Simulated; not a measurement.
CdAg under pressure: fit and missing row

CdAg, Pm-3m, a = 3.388 Å. The structure is a COD entry; whether it is the stable form wasn't checked. The program: PBE, PAW, 420 eV, Γ-centred 12×12×12 mesh on 2 atoms, Gaussian smearing 0.10 eV; no spin polarisation. Cell and atoms are relaxed at each pressure, and no other structure is tried, so the rows at high pressure may lie past a change of phase.

| V (Å³/atom) | P (GPa) |
| --- | --- |
| ? | 90.04 |
| 14.481 | 50.02 |
| 15.996 | 25.00 |
| 17.312 | 11.97 |
| 18.544 | 4.00 |
| 19.186 | 1.00 |
| 19.443 | -0.03 |
| 19.711 | -1.00 |

**Question.** Take V0 = 19.443 Å³/atom, count pressures from its P0 = -0.03 GPa, fit the third-order Birch–Murnaghan form to the other rows, and predict the missing volume.

**Answer.** With the Eulerian strain f = ½[(V0/V)^(2/3) − 1] and y = (P − P0)/[3f(1 + 2f)^(5/2)], the form is the line y = B0 + 1.5 B0 (B0′ − 4) f. Rows (f, y): 0.10853, 94.1; 0.06947, 86.8; 0.04023, 81.9; 0.01603, 77.4; 0.00446, 75.3; -0.00454, 72.9. Means f = 0.03903, y = 81.400; Σ(Δf)² = 0.009381, ΣΔfΔy = 1.721; the slope is their ratio. y = 74.24 + 183.4 f GPa, so B0 = 74.2 GPa and B0′ = 4 + 2 × (183.4)/(3 × 74.24) = 5.65. P = 90.04 GPa is met at f = 0.15168 (y = 102.06), so V = V0 (1 + 2f)^(−3/2) = 13.067 Å³/atom. The run gave 13.056 Å³/atom, so the fit is 0.011 Å³/atom too high, a small miss on the scale of the series. The form still works here, 78 % of the fitted range beyond its end.

The mesh isn't the same in all rows (12×12×12, 14×14×14).

Timing: 8 of the runs behind this (inputs of 2 atoms) needed 4.4 to 39 s of wall time each (median 24 s), on 1 to 4 threads of Arm Neoverse V2 (where recorded). Among them: PBE cell relaxation, 4.4 s on 4 threads. Launch command of the longest: `dft run input.yaml --threads 1 --pin off --max-ram 1331MiB --backend cpu --events-out ev --progress --plain --runs-dir out`. Some hosts were shared with other jobs. The program was a development build.
